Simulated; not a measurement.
Space group P4_2/nmc:1 (No. 137). a = 3.684 Å, b = 3.684 Å, c = 11.037 Å, α = 90.00°, β = 90.00°, γ = 90.00°
```json
{"atom": "Zn", "site": "2a", "symmetry": "-4m2", "x": "0.0000", "y": "0.0000", "z": "0.0000"}
{"atom": "Cl", "site": "4d", "symmetry": "2mm.", "x": "0.0000", "y": "0.5000", "z": "0.1218"}
```

Equation of state of this ZnCl2 structure (not necessarily the ground state), with shape and atoms relaxed at each volume where symmetry leaves them free. Level of theory: DFT r2SCAN, scalar-relativistic, plane waves, PAW.

Settings: cutoff 500 eV, Γ-centred mesh 6×6×2 on the computed 6-atom cell, Gaussian smearing of 0.02 eV; no spin polarisation.

| V (Å³/atom) | E − E(largest V) (meV/atom) | P (GPa) | gap on mesh (eV) |
| --- | --- | --- | --- |
| 23.473 | 1.88 | 0.97 | 4.49 |
| 24.222 | -1.23 | 0.40 | 4.50 |
| 24.971 | -2.10 | -0.02 | 4.51 |
| 25.720 | -1.50 | -0.25 | 4.53 |
| 26.469 | 0.00 | -0.40 | 4.56 |

Problem. Fit a third-order Birch–Murnaghan equation to E(V).

Solution. V0 = 24.98 Å³/atom, B0 = 10 GPa, B0' = 14.1. B0' is unusual or poorly fixed by this range.

The cell holds layers, and where no dispersion correction was added their binding is poorly described.

Cost: 5 runs of about 7.1 core-minutes in all, on Arm Neoverse V1 (shared hosts).